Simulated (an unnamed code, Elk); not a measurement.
Sb (R-3m): two all-electron programs compared

```yaml
crystal:
  lattice:
    - [2.15420, 1.24373, 3.75800]
    - [-2.15420, 1.24373, 3.75800]
    - [0.00000, -2.48746, 3.75800]
  atoms:
    - { symbol: Sb, position: [0.23349, 0.23349, 0.23349] }
    - { symbol: Sb, position: [0.76651, 0.76651, 0.76651] }
```

Cell and positions are as listed in the database, not relaxed. Both programs use PBEsol, scalar-relativistic bands, a 6×6×6 mesh for the density and a 12×12×12 mesh for the levels. Elk 11.2.3 with local patches: APW+lo, RKmax 7.5, extra and conduction local orbitals on the fine mesh. The unnamed code: LAPW with a basis error target of 1 meV/atom.

Task: How do the interband spectra along x compare, as means of ε₂ over windows of 3 eV (independent particles; Gaussian lines of σ = 0.15 eV in the unnamed code, Lorentzian lines of half width 0.19 eV in Elk)?

Result: 

```tsv
window (eV)	Elk	unnamed code	unnamed code/Elk
3 to 6	5.94	5.35	0.90
6 to 9	2.57	2.46	0.96
9 to 12	0.83	0.75	0.91
12 to 15	0.40	0.36	0.91
15 to 18	0.18	0.16	0.88
18 to 21	0.09	0.08	–
21 to 24	0.07	0.06	–
24 to 27	0.05	0.04	–
```

Lorentzian tails move some weight between windows, most of all next to a gap or a strong peak.

Known limits: coarse k mesh; these sums move with the mesh, by several per cent and more for small sheets; Fermi surface not resolved by the mesh.

Wall times with 2 atoms in the input: PBEsol band structure in the unnamed code, 5 min on one thread of Arm Neoverse V2. The hosts were shared with other jobs. The unnamed code was a development build.
